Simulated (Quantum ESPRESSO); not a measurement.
The system is CrBr2.

```
Br Cr
1.0
     3.74467   -1.83106    0.00000
     3.74467    1.83106    0.00000
    -0.72685    0.00000    6.46595
Br Cr
2 1
Direct
  0.35423 0.35423 0.76677
  0.64577 0.64577 0.23323
  0.00000 0.00000 0.00000
```

The cell is a database's computed one.

Program: Quantum ESPRESSO 7.5. Alike in all runs: spin collinear, ferromagnetic start; cell as given; k mesh 8 × 8 × 4; smearing fermi-dirac 0.05 eV.

Task: Order these runs on this cell by their pressure, lowest first.
A. level LDA; potentials or basis GBRV 1.5 LDA; cutoff (eV) 612; form of the LDA correlation PZ81
B. level PBE; potentials or basis SSSP 1.3 efficiency PBE; cutoff (eV) 748
C. level PBEsol; potentials or basis GBRV 1.5 PBEsol; cutoff (eV) 612

Result: A (-4.1 GPa), C (-2.3 GPa), B (-0.2 GPa).

Caveats: this functional lacks dispersion, which binds the layers, so the pressure and a relaxed spacing across them are unreliable (some runs).

Cost: 3 timed runs behind this (inputs of 3 atoms) took 2.9 to 6.1 min of wall time each, on 1 to 2 threads or MPI ranks of various Arm Neoverse and Intel Xeon processors. The hosts were shared with other jobs.
